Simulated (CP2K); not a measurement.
# HfS2 in CP2K: the effect of Hubbard term

The system is HfS2.

```
Hf S
1.0
     3.63966    0.00000    0.00000
    -1.81983    3.15204    0.00000
     0.00000    0.00000    6.05556
Hf S
1 2
Direct
  0.00000 0.00000 0.00000
  0.33333 0.66667 0.23605
  0.66667 0.33333 0.76395
```

The cell is a database's computed one.

Alike in all runs:

```yaml
Program: CP2K 2026.2
Task: projected density of states
Functional: PBE
Potentials_or_basis: GTH_POTENTIALS Hf GTH-PBE-q12, S GTH-PBE-q6; DZVP-MOLOPT-SR-GTH basis
Density_cutoff: 6123 eV
k_mesh: 7 × 7 × 4
Occupations: fermi-dirac, width 0.05 eV
Spin: no spin polarisation
SCF_solver: diagonalisation with k points
Quickstep_method: GPW
EPS_DEFAULT: 1.0E-9
EPS_SCF: 1.0E-6
MAX_SCF: 100
SCF_GUESS: ATOMIC
k_points_reduced_by_the_point_group: yes
Mesh_centred_on_Gamma: yes
```

**Question.** One run gave: gap on the mesh 2.31 eV; largest force 0.25 eV/Å. Which Hubbard term did it use?
A. none
B. Hf d U = 8.0 eV
C. Hf d U = 2.0 eV
D. Hf d U = 4.0 eV
E. Hf d U = 6.0 eV

**Answer.** E.

```tsv
Hubbard term	gap on the mesh (eV)	largest force (eV/Å)
none	1.35	0.06
Hf d U = 2.0 eV	1.64	0.13
Hf d U = 4.0 eV	1.97	0.19
Hf d U = 6.0 eV	2.31	0.25
Hf d U = 8.0 eV	2.63	0.31
```

Caveats: spin-orbit coupling is left out, which moves the levels of the heavy elements; an odd mesh through Γ misses points on the zone boundary, where band edges often lie; the basis of atomic orbitals isn't converged, which shifts pressures, moduli and gaps; this program's U acts on Mulliken populations of all basis functions of the shell, so it isn't the U of plane-wave codes (some runs); energies scatter by some meV and the pressure isn't listed (some runs).

A gap of «none» marks a metal or a gap under the smearing width.

Timing: 5 timed runs behind this (inputs of 3 atoms) took 20 to 23 s of wall time each (median 22 s), on one thread of Arm Neoverse V2. Launch command: `OMP_NUM_THREADS=1 cp2k.psmp -i hfs2_pdos.inp -o hfs2_pdos.out`. The hosts were shared with other jobs.
